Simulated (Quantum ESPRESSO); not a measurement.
Write an ASE script for Quantum ESPRESSO 7.5 that does the following.

```yaml
Task: relaxation of cell and atoms
Functional: RPBE
Dispersion: D4
Potentials_or_basis: PseudoDojo 0.4.1 SR PBE standard
Cutoff: 1170 eV
Density_cutoff: 4680 eV
k_mesh: 8 × 8 × 4
Occupations: fermi-dirac, width 0.05 eV
Spin: no spin polarisation
ASE_optimiser: LBFGS
Dispersion_computed_by: dftd4 4.3.1 through ASE
Mixing_beta: 0.5
Most_SCF_iterations: 120
SCF_threshold: 6e-10 Ry
```

The structure of TiSe2 lies in TiSe2.cif:

```cif
data_TiSe2
_cell_length_a 3.53600000
_cell_length_b 3.53600000
_cell_length_c 6.00400000
_cell_angle_alpha 90.00000000
_cell_angle_beta 90.00000000
_cell_angle_gamma 120.00000000
_space_group_name_H-M_alt 'P1'
_space_group_name_Hall 'P 1'
_space_group_IT_number 1
loop_
_space_group_symop_operation_xyz
'x,y,z'
loop_
_atom_site_label
_atom_site_type_symbol
_atom_site_symmetry_multiplicity
_atom_site_Wyckoff_symbol
_atom_site_fract_x
_atom_site_fract_y
_atom_site_fract_z
_atom_site_occupancy
Se1 Se 1 a 0.6666666667 0.3333333333 0.7448000000 1
Se2 Se 1 a 0.3333333333 0.6666666667 0.2552000000 1
Ti1 Ti 1 a 0.0000000000 0.0000000000 0.0000000000 1
```

One way to write it, as run:

run.py

```python
import numpy as np
from ase.calculators.espresso import Espresso, EspressoProfile
from ase.io import read

atoms = read('TiSe2.cif')

input_data = {
    'control': {'calculation': 'scf', 'prefix': 'pwscf', 'outdir': './tmp', 'tprnfor': True, 'tstress': True, 'disk_io': 'low'},
    'system': {'ecutwfc': 86.0, 'nbnd': 31, 'input_dft': 'rpbe', 'occupations': 'smearing', 'smearing': 'fd', 'degauss': 0.00367493},
    'electrons': {'conv_thr': 6e-10, 'electron_maxstep': 120, 'mixing_beta': 0.5},
}
pseudopotentials = {'Se': 'Se.upf', 'Ti': 'Ti.upf'}
profile = EspressoProfile(command='pw.x', pseudo_dir='pseudo')
dft = Espresso(profile=profile, input_data=input_data, pseudopotentials=pseudopotentials, kpts=(8, 8, 4), koffset=(0, 0, 0))
from ase.calculators.mixing import SumCalculator
from dftd4.ase import DFTD4
d4 = DFTD4(method='rpbe')
atoms.calc = SumCalculator([dft, d4])

from ase.optimize import LBFGS
from ase.filters import FrechetCellFilter
done = LBFGS(FrechetCellFilter(atoms), trajectory='opt.traj').run(fmax=0.02, steps=30)
print('converged', done)
print('cell (A)', np.round(atoms.cell.cellpar(), 5))
print(f'energy {atoms.get_potential_energy():.8f} eV')
print('forces (eV/A)')
print(np.round(atoms.get_forces(), 6))
print('stress (eV/A^3, Voigt)')
print(np.round(atoms.get_stress(), 8))
print(f'Fermi level {dft.get_fermi_level():.4f} eV')
print(f'D4 part {d4.get_potential_energy(atoms):.8f} eV')
atoms.write('final.traj')
```

Potentials or basis: PseudoDojo 0.4.1 SR PBE standard.

Launch:

```bash
$ OMP_NUM_THREADS=1 python run.py
```

Results of the run:

The relaxed volume is 20.44 Å³/atom, the relaxed cell is a = 3.484 Å, b = 3.484 Å, c = 5.834 Å, α = 90.00°, β = 90.00°, γ = 120.00° and the space group after relaxing (to 0.05 Å) is P-3m1 (No. 164). The energy gained by relaxing is 9.6 meV/atom and the ionic steps are 10. The pressure after relaxing is 0.0 GPa. The largest force after relaxing is 0.004 eV/Å. The band gap on the k mesh is none (metal or under the smearing width) and the dispersion energy per atom is -0.719 eV.

Caveat: the potentials were made for another functional, which shifts forces and pressure.

Wall time 14 min on 1 thread of Arm Neoverse V2, with other jobs on the host, peak memory 0.17 GiB.
